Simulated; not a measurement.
**YP under pressure: fit and missing row**

YP, Fm-3m, a = 5.684 Å. The structure is a COD entry; whether it is the stable form wasn't checked. The program: r2SCAN, PAW, 500 eV, Γ-centred 14×14×14 mesh on 2 atoms, Gaussian smearing 0.10 eV; no spin polarisation. Cell and atoms are relaxed at each pressure, and no other structure is tried, so the rows at high pressure may lie past a change of phase.

```tsv
V (Å³/atom)	P (GPa)
?	40.01
19.471	20.00
20.894	10.00
21.809	5.00
22.458	2.00
22.950	-0.02
23.487	-2.00
```

Take V0 = 22.950 Å³/atom, count pressures from its P0 = -0.02 GPa, fit the third-order Birch–Murnaghan form to the other rows, and predict the missing volume.

With the Eulerian strain f = ½[(V0/V)^(2/3) − 1] and y = (P − P0)/[3f(1 + 2f)^(5/2)], the form is the line y = B0 + 1.5 B0 (B0′ − 4) f. Rows (f, y): 0.05791, 87.6; 0.03228, 88.5; 0.01729, 88.9; 0.00728, 89.2; -0.00765, 89.7. Means f = 0.02142, y = 88.780; Σ(Δf)² = 0.002512, ΣΔfΔy = -0.07928; the slope is their ratio. y = 89.46 − 31.57 f GPa, so B0 = 89.5 GPa and B0′ = 4 + 2 × (-31.57)/(3 × 89.46) = 3.76. P = 40.01 GPa is met at f = 0.09855 (y = 86.35), so V = V0 (1 + 2f)^(−3/2) = 17.522 Å³/atom. The run gave 17.507 Å³/atom, so the fit is 0.015 Å³/atom too high, 0.25 % of the span of the series, against an rms of 0.0004 Å³/atom on the fitted rows. The row lies outside the fitted range. A fourth-order term fitted to the same rows gives P = 40.13 GPa at this row's volume (the line 40.20, the run 40.01), which recovers part of the miss.

Cost: 7 of the runs behind this (inputs of 2 atoms) took 30 to 40 s of wall time each (median 32 s), on one thread (processor not recorded). Among them: r2SCAN cell relaxation, 34 s. Launch command: `dft run input.yaml --threads 1 --pin off --max-ram 1331MiB --backend cpu --events-out ev --progress --plain --runs-dir out`. The program was a development build.
